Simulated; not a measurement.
TiFe: how the free axis answers a strain

TiFe, Pm-3m, a = 2.916 Å. The structure is a COD entry; whether it is the stable form wasn't checked. The program: PBEsol, PAW, 420 eV, Γ-centred 18×18×18 mesh on 2 atoms, Gaussian smearing 0.10 eV; no spin polarisation. Series: uniaxial strain along a, with b, c and atoms relaxed; x is the strain in per cent. y is the change of c in per cent of 2.916 Å.

| x (%) | y (%) |
| --- | --- |
| -3.0 | 0.63 |
| -2.0 | 0.42 |
| -1.0 | 0.21 |
| 0.0 | 0.00 |
| 1.0 | ? |
| 2.0 | -0.41 |
| 3.0 | -0.61 |

Q: Fit y = c1 x + c2 x² to the other rows, say what c1 measures, and predict the missing y.

A: Least squares on the rows shown. y = −0.2070 x + 0.001144 x². So −c1 = 0.207 is Poisson's ratio for this pair of axes. At x = 1.0 the fit asked for gives -0.21 %. The run gave -0.21 %, the same to the digits shown.

Cost: 7 of the runs behind this (inputs of 2 atoms) took 5 to 23 s of wall time each (median 14 s), on one thread of AMD EPYC 9R45 (Zen 5) or Arm Neoverse V1. The hosts were shared, and the program was a development build.
